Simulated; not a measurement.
Ni₃Ge at several levels of theory

Method: plane-wave DFT with PAW. The atoms stay where they are, in a cell that isn't relaxed at these levels; pressure is positive in compression.

```xyz
4
Lattice="3.5303 0.0000 0.0000 0.0000 3.5303 0.0000 0.0000 0.0000 3.5303" Properties=species:S:1:pos:R:3 pbc="T T T"
Ni    1.7652    0.0000    1.7652
Ni    0.0000    1.7652    1.7652
Ni    1.7652    1.7652    0.0000
Ge    0.0000    0.0000    0.0000
```

* occupation rule: Gaussian smearing, 0.1 eV
* spin treatment: unpolarised

```csv
functional,mesh,cutoff (eV),gap on mesh (eV),P (GPa)
r2SCAN,12×12×12,500,metal,0.4
PBE,12×12×12,420,metal,8.4
```

(1) What do the runs give for LDA, PBEsol?

Results:

(1) They give:

| functional | mesh | cutoff (eV) | gap on mesh (eV) | P (GPa) |
| --- | --- | --- | --- | --- |
| LDA | 12×12×12 | 420 | metal | -7.8 |
| PBEsol | 12×12×12 | 420 | metal | -1.0 |

Run times: 4 timed runs behind this (inputs of 4 atoms) took 12 to 20 s of wall time each, on one thread of Intel Xeon 6975P-C (Granite Rapids) or Intel Xeon at 2.5 GHz (Skylake/Cascade Lake). The hosts were shared, so the times are rough. The program was a development build.
